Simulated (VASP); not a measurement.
# AlP (F-43m) in VASP: notebook, part 2 of 4

VASP 6.6.1. The steps go on from the part before.

**3. G0W0 quasiparticle levels, PBE**

Input file POSCAR:

```
AlP
1.0
    0.0000000000      2.7255000000      2.7255000000
    2.7255000000      0.0000000000      2.7255000000
    2.7255000000      2.7255000000      0.0000000000
P Al
1 1
Direct
    0.7500000000      0.7500000000      0.7500000000
    0.0000000000      0.0000000000      0.0000000000
```

Input file INCAR.step1:

```
PREC = Accurate
ENCUT = 450
EDIFF = 1E-8
ISMEAR = 0
SIGMA = 0.01
LREAL = False
LASPH = True
NELM = 60
ALGO = Normal
LWAVE = True
LCHARG = False
GGA = PE
```

Input file INCAR.step2:

```
PREC = Accurate
ENCUT = 450
EDIFF = 1E-8
ISMEAR = 0
SIGMA = 0.01
LREAL = False
LASPH = True
NELM = 1
ALGO = Exact
LWAVE = True
LCHARG = False
GGA = PE
NBANDS = 52
LOPTICS = True
ISTART = 1
```

Input file INCAR.step3:

```
PREC = Accurate
ENCUT = 450
EDIFF = 1E-8
ISMEAR = 0
SIGMA = 0.01
LREAL = False
LASPH = True
ALGO = EVGW0
LWAVE = False
LCHARG = False
GGA = PE
NELMGW = 1
NBANDS = 52
ENCUTGW = 150
NOMEGA = 72
PRECFOCK = Fast
ISTART = 1
NBANDSGW = 12
```

Input file KPOINTS:

```
Automatic mesh
0
Gamma
  3 3 3
```

Potentials or basis: VASP PAW PBE potentials, release 64 (P_GW, Al_GW).

Launch:

```bash
$ cat potpaw_PBE.64/P_GW/POTCAR potpaw_PBE.64/Al_GW/POTCAR > POTCAR
$ cp INCAR.step1 INCAR
$ mpirun -np 1 vasp_std > vasp.out
$ cp INCAR.step2 INCAR
$ mpirun -np 1 vasp_std > vasp.out
$ cp INCAR.step3 INCAR
$ mpirun -np 1 vasp_std > vasp.out
```

OUTCAR:

```text
PREC = Accurate
   ENCUT = 450
   EDIFF = 1E-8
   ISMEAR = 0
   LREAL = False
   LASPH = True
   GGA = PE
   NELMGW = 1
   ENCUTGW = 150
   PRECFOCK = Fast
   ISTART = 1

 Found      4 irreducible k-points:

 Following reciprocal coordinates:
            Coordinates               Weight
  0.000000  0.000000  0.000000      1.000000
  0.333333  0.000000  0.000000      8.000000
  0.333333  0.333333  0.000000      6.000000
 -0.333333  0.333333  0.000000     12.000000
   k-points           NKPTS =      4   k-points in BZ     NKDIM =     27   number of bands    NBANDS=     52
   number of dos      NEDOS =    301   number of ions     NIONS =      2
   total plane-waves  NPLWV =  21952
   dimension x,y,z NGX =    28 NGY =   28 NGZ =   28
   dimension x,y,z NGXF=    56 NGYF=   56 NGZF=   56
   ions per type =               1   1
   NGX,Y,Z   is equivalent  to a cutoff of  12.08, 12.08, 12.08 a.u.
   NGXF,Y,Z  is equivalent  to a cutoff of  24.15, 24.15, 24.15 a.u.
 SYSTEM =  unknown system
   PREC   = accura    normal or accurate (medium, high low for compatibility)
   ISTART =      1    job   : 0-new  1-cont  2-samecut
   ICHARG =      0    charge: 1-file 2-atom 10-const
   ISPIN  =      1    spin polarized calculation?
   LNONCOLLINEAR =      F non collinear calculations
   LSORBIT =      F    spin-orbit coupling
   LASPH  =      T    aspherical Exc in radial PAW
   ENCUT  =  450.0 eV  33.07 Ry    5.75 a.u.   6.67  6.67  6.67*2*pi/ulx,y,z
   NELM   =     60;   NELMIN=  2; NELMDL=  0     # of ELM steps
   EDIFF  = 0.1E-07   stopping-criterion for ELM
   LREAL  =      F    real-space projection
   EDIFFG = 0.1E-06   stopping-criterion for IOM
   NSW    =      0    number of steps for IOM
   IBRION =     -1    ionic relax: 0-MD 1-quasi-New 2-CG
   NFREE  =      0    steps in history (QN), initial steepest desc. (CG)
   ISIF   =      0    stress and relaxation
   ISYM   =      3    0-nonsym 1-usesym 2-fastsym
   POTIM  = 0.5000    time-step for ionic-motion
   TEBEG  =    0.0;   TEEND  =   0.0 temperature during run
   PSTRESS=    0.0 pullay stress
   NELECT =       8.0000    total number of electrons
   NUPDOWN=      -1.0000    fix difference up-down
   EMIN   =  10.00;   EMAX   =-10.00  energy-range for DOS
   EFERMI =   0.00;   METHOD = LEGACY
   ISMEAR =     0;   SIGMA  =   0.01  broadening in eV -4-tet -1-fermi 0-gaus
   EFERMI_NEDOS =   21; number of points for ismear=-14 and -15
   IALGO  =     38    algorithm
   IMIX   =      4    mixing-type and parameters
     AMIX     =   0.40;   BMIX     =  1.00
     AMIX_MAG =   1.60;   BMIX_MAG =  1.00
  volume/ion in A,a.u.               =      20.25       136.63
  Fermi-wavevector in a.u.,A,eV,Ry     =   0.953488  1.801831 12.369596  0.909140
  Thomas-Fermi vector in A             =   2.082148
   LORBIT       =      0    0 simple, 1 ext, 2 COOP (PROOUT), +10 PAW based schemes
   GGA     = PE    functional components
   LHFCALC =     T    Hartree Fock is set to
   PRECFOCK=fast      Normal, Fast or Accurate (Low or Medium for compatibility)
   ENCUT4O =  -1.0   cutoff for four orbital integrals eV
   NKREDX  =     1    reduce k-point grid by
   NKREDY  =     1    reduce k-point grid by
   NKREDZ  =     1    reduce k-point grid by
   AEXX    =    1.0000 exact exchange contribution
   HFSCREEN=    0.0000 screening length (either q_TF or 0.3 A-1)
   HFSCREENC=   0.0000 screening length for correlation (either q_TF or 0.3 A-1)
   ENCUTFOCK=  -1.0 apply spherical cutoff to Coloumb kernel
   IVDW    =     0    specifies the selected vdW correction
   LEPSILON=     F    determine dielectric tensor
   LRPA    =     F    only Hartree local field effects (RPA)
   LRPAFORCE           =     F    calculate RPA forces
   ENCUTGW             = 150.0    cutoff for response function in eV
   ENCUTGWSOFT         = 120.0    soft cutoff for Coulomb kernel in GW response function in eV
   ENCUTLF             =  -1.0    cutoff for local field effects
   NELMGW              =     1    number of iterations in solving QP/BSE equation
   NELMHF              =     1    number of iterations in the inner HF iteration
   NKREDLFX            =     1    NKREDLFY  =   1   NKREDLFZ  =   1
 non-spin polarized calculation
 Gauss-broadening in eV      SIGMA  =   0.01
  energy-cutoff  :      450.00
  volume of cell :       40.49
 maximum number of plane-waves:       893
 NGX is ok and might be reduce to    28
  NGX = 16; NGY = 16; NGZ = 16
   NGX = 13   NGY = 13   NGZ = 13
 maximum number of plane-waves:       172

 QP shifts <psi_nk| G(iteration)W_0 |psi_nk>: iteration 1
 for sc-GW calculations column KS-energies equals QP-energies in previous step
 and V_xc(KS)=  KS-energies - (<T + V_ion + V_H > + <T+V_H+V_ion>^1  + <V_x>^1)

 k-point   1 :       0.0000    0.0000    0.0000
  band No.  KS-energies  QP-energies   sigma(KS)   V_xc(KS)     V^pw_x(r,r')   Z            occupation Imag(sigma)

      1      -7.5325      -8.0226     -11.6691     -11.0661     -18.3884       0.8127       2.0000       1.3983
      2       4.0186       3.5951     -12.5415     -11.9873     -14.4720       0.7643       2.0000       0.0409
      3       4.0186       3.5951     -12.5415     -11.9873     -14.4720       0.7643       2.0000       0.0409
      4       4.0186       3.5951     -12.5415     -11.9873     -14.4720       0.7643       2.0000       0.0409
      5       7.3455       7.7913      -9.5463     -10.1275      -5.2000       0.7670       0.0000      -0.0629
      6       8.5126       9.0054      -9.0062      -9.6479      -4.7204       0.7680       0.0000      -0.0682
      7       8.5126       9.0054      -9.0062      -9.6479      -4.7204       0.7680       0.0000      -0.0682
      8       8.5126       9.0054      -9.0062      -9.6479      -4.7204       0.7680       0.0000      -0.0682
      9      12.7747      13.3964      -9.1218      -9.9378      -4.1382       0.7619       0.0000      -0.1444
     10      12.7747      13.3964      -9.1218      -9.9378      -4.1382       0.7619       0.0000      -0.1444
     11      14.2953      14.3657      -7.6361      -7.7231      -2.1975       0.8090       0.0000      -0.3809
     12      16.2347      16.3223      -7.8708      -7.9861      -2.0547       0.7601       0.0000      -0.5533
[... 36 lines left out ...]
      1      -5.3117      -5.6476     -12.5637     -12.0561     -18.5217       0.6616       2.0000       0.7657
      2      -0.9402      -1.5300     -11.2354     -10.4171     -14.5550       0.7208       2.0000       0.1596
      3       0.4339      -0.1747     -10.9751     -10.1583     -13.5865       0.7452       2.0000       0.0872
      4       2.5228       2.0073     -11.9608     -11.2765     -14.1946       0.7533       2.0000       0.0490
      5       6.7839       7.0716      -8.4130      -8.7830      -4.3897       0.7777       0.0000      -0.0577
      6      10.4000      10.8303      -9.4798     -10.0455      -4.9274       0.7608       0.0000      -0.1056
      7      11.5511      12.0428      -9.1822      -9.8324      -4.1493       0.7562       0.0000      -0.1805
      8      11.8214      12.3982      -9.8912     -10.6622      -5.0235       0.7482       0.0000      -0.1588
      9      12.9114      13.4113      -9.1260      -9.8046      -4.0419       0.7366       0.0000      -0.2050
     10      12.9183      13.2548      -8.8692      -9.3301      -3.2712       0.7302       0.0000      -0.2670
     11      19.2473      19.4670      -8.4368      -8.7317      -2.4092       0.7449       0.0000      -0.6665
     12      19.7016      19.8516      -8.5126      -8.7127      -2.3057       0.7496       0.0000      -0.7874
```

OUTCAR.step1:

```text
PREC = Accurate
   ENCUT = 450
   EDIFF = 1E-8
   ISMEAR = 0
   LREAL = False
[... 152 lines left out ...]
      4.08825      4.08825      4.08825         0.000000      0.000000     -0.000000
      0.00000      0.00000      0.00000        -0.000000     -0.000000      0.000000
 -----------------------------------------------------------------------------------
    total drift:                                0.000000      0.000000      0.000000

  FREE ENERGIE OF THE ION-ELECTRON SYSTEM (eV)
  ---------------------------------------------------
  free  energy   TOTEN  =        -9.9912697340 eV

  energy  without entropy=       -9.9912697340  energy(sigma->0) =       -9.99126973
```

OUTCAR.step2:

```text
PREC = Accurate
   ENCUT = 450
   EDIFF = 1E-8
   ISMEAR = 0
   LREAL = False
[... 518 lines left out ...]
     0.00000    16.40842    16.40842    16.40842     0.00000     0.00000    -0.00000
     0.82690    17.05970    17.05970    17.05970     0.00000     0.00000    -0.00000
     1.65379    19.46954    19.46954    19.46954     0.00000     0.00000    -0.00000
     2.48069    26.08382    26.08382    26.08382     0.00000     0.00000    -0.00000
     3.30758    47.84854    47.84854    47.84854     0.00000     0.00000    -0.00000
     4.13448    13.93135    13.93135    13.93135     0.00000     0.00000    -0.00000
[... 92 lines left out ...]
    81.03579     0.94742     0.94742     0.94742    -0.00000    -0.00000     0.00000
    81.86268     0.94851     0.94851     0.94851    -0.00000    -0.00000     0.00000
```

It took 21 s on 1 thread of Intel Xeon Platinum 8259CL at 2.50GHz (Skylake/Cascade Lake), shared host; peak memory 0.25 GiB.

The run converged, but some of its settings lie outside the range that counts as converged, so its numbers aren't taken as properties of the crystal.

Results:

* Band gap on the k mesh, mean-field level: 2.15 eV, indirect (least direct gap 3.33 eV)
* Quasiparticle gap: 2.82 eV
* Least direct quasiparticle gap: 4.20 eV

Caveat: the k mesh is coarse (spacing up to 0.67 Å⁻¹), so the values aren't converged; bands, screening cutoff and mesh are small and nothing is extrapolated, so the quasiparticle values aren't converged; an odd mesh through Γ misses points on the zone boundary, where band edges often lie.

[end of part 2 of 4]
